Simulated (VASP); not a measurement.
A calculation with VASP 6.6.1 of MgPd (native input, structure from a POSCAR):

The input INCAR:

```
ALGO = Normal
EDIFF = 1E-6
ENCUT = 550
GGA = PE
ISIF = 2
ISMEAR = 0
LASPH = T
LCHARG = F
LREAL = F
LWAVE = F
NELM = 60
PREC = Accurate
SIGMA = 0.02
```

Contents of KPOINTS:

```
k-points
0
Gamma
  8 8 8
```

Contents of POSCAR:

```
MgPd
1.0
    3.1600000000      0.0000000000      0.0000000000
    0.0000000000      3.1600000000      0.0000000000
    0.0000000000      0.0000000000      3.1600000000
Pd Mg
1 1
Direct
    0.5000000000      0.5000000000      0.5000000000
    0.0000000000      0.0000000000      0.0000000000
```

Potentials or basis: VASP PAW PBE potentials, release 64 (Pd_GW, Mg_GW).

Launch:

```sh
$ cat potpaw_PBE.64/Pd_GW/POTCAR potpaw_PBE.64/Mg_GW/POTCAR > POTCAR
$ mpirun -np 1 vasp_std > vasp.out
```

Question: Write the same calculation in another form: ASE script, structure typed inline.

Answer: As run:

File run.py:

```python
from ase import Atoms
from ase.calculators.vasp import Vasp
from ase.dft.bandgap import bandgap

atoms = Atoms(
    ['Pd', 'Mg'],
    cell=[[3.16, 0.0, 0.0], [0.0, 3.16, 0.0], [0.0, 0.0, 3.16]],
    scaled_positions=[[0.5, 0.5, 0.5], [0.0, 0.0, 0.0]],
    pbc=True,
)
calc = Vasp(
    directory='calc',
    xc='pbe',
    pp='PBE',
    setups={'base': 'minimal', 'Pd': '_GW', 'Mg': '_GW'},
    prec='Accurate',
    encut=550,
    ediff=1e-06,
    ismear=0,
    sigma=0.02,
    lreal=False,
    lasph=True,
    nelm=100,
    algo='Normal',
    isif=2,
    lwave=False,
    lcharg=False,
    kpts=[8, 8, 8],
    gamma=True,
    nbands=13,
)
atoms.calc = calc

print('energy (eV):', atoms.get_potential_energy())
print('free energy (eV):', atoms.get_potential_energy(force_consistent=True))
print('forces (eV/A):')
print(atoms.get_forces())
print('stress (eV/A^3, Voigt):', atoms.get_stress())
print('Fermi level (eV):', calc.get_fermi_level())
gap, top, bottom = bandgap(calc)
print('band gap (eV):', gap, 'from (spin, k, band)', top, 'to', bottom)
```

Potentials or basis: VASP PAW PBE potentials, release 64 (Pd_GW, Mg_GW).

Run with:

```bash
$ python run.py
```

Both were run:

|  | native input, structure from a POSCAR | ASE script, structure typed inline |
| --- | --- | --- |
| Pressure | 2.4 GPa | 2.4 GPa |
| Band gap on the k mesh | none (metal or under the smearing width) | none (metal or under the smearing width) |

Keys that steer only the numerical path or the files written may differ.

Time and hardware: of two timed runs behind this (PBE single point; inputs of 2 atoms), the shorter took 7.3 s of wall time and the longer 12 s, on one MPI rank of AMD EPYC 9R45 (Zen 5). The hosts were shared, so the times are rough.
